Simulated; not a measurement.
**AlGaN2 under changes of volume**

One of the cells (10.917 Å³/atom); the others are scaled copies at fixed shape and fractional positions:

```
Ga Al N
1.0
     3.14528    0.00000    0.00000
    -1.57264    2.72389    0.00000
     0.00000    0.00000    5.09689
Ga Al N
1 1 2
Direct
  0.66667 0.33333 0.49717
  0.00000 0.00000 0.99926
  0.00000 0.00000 0.62816
  0.66667 0.33333 0.11180
```

The cell comes from a database or a generator and needn't be the stable form of this composition.

```yaml
Program: an electronic-structure code
Functional: LDA
Potentials_or_basis: built-in PAW
Cutoff: "420 eV (not typed: the program's choice for these potentials)"
k_mesh: 10 × 10 × 5
Occupations: fermi-dirac, width 0.05 eV
Spin: no spin polarisation
```

```tsv
volume (Å³/atom)	energy over the lowest point (meV/atom)	pressure (GPa)	gap on the mesh (eV)	largest force (eV/Å)
10.262	?	?	?	?
10.480	1.46	3.3	3.19	0.176
10.698	0.00	-1.1	3.04	0.178
10.917	4.14	-5.0	2.89	0.178
11.135	13.44	-8.5	2.75	0.176
11.353	27.24	-11.7	2.60	0.174
11.572	45.19	-14.6	2.47	0.170
```

Q: What does the run at 10.262 Å³/atom give?

A: Energy over the lowest point 9.19 meV/atom; pressure 8.2 GPa; gap on the mesh 3.35 eV; largest force 0.172 eV/Å.

Worked out: A Birch-Murnaghan fit of order 3 (a polynomial in V^(-2/3)) to the other rows has its minimum at 10.64 Å³/atom with B0 = V·E''(V) = 209 GPa and B' = 4.4 at fixed shape and positions, which overstates the stiffness. It gives 9.28 meV/atom at 10.262 Å³/atom, against the run's 9.19, and -dE/dV = 8.2 GPa, against 8.2. A straight line through the other rows of the gap, of slope -7.3 eV per unit of ln V (its deformation potential), extrapolates to 3.34 eV, against the run's 3.35.

Energies are extrapolated to zero smearing.

Caveats: odd divisions of the mesh miss points on the zone boundary, where band edges often lie, so the gap on the mesh can be too wide; the PAW data sets come from PBE, with cores solved anew for the run's functional, which leaves a small shift of forces and pressure.

Spin-orbit coupling on Ga is left out.

Cost: 7 timed runs behind this (LDA single point; inputs of 4 atoms) needed 2.4 to 3.8 s of wall time each (median 2.5 s), on one thread of Intel Xeon at 2.3 GHz. Launch command: `dft run input.yaml --threads 1 --pin off --max-ram 3584MiB --backend cpu --events-out ev --progress --plain --runs-dir out`. The hosts were shared, so the times are rough. The program was a development build.
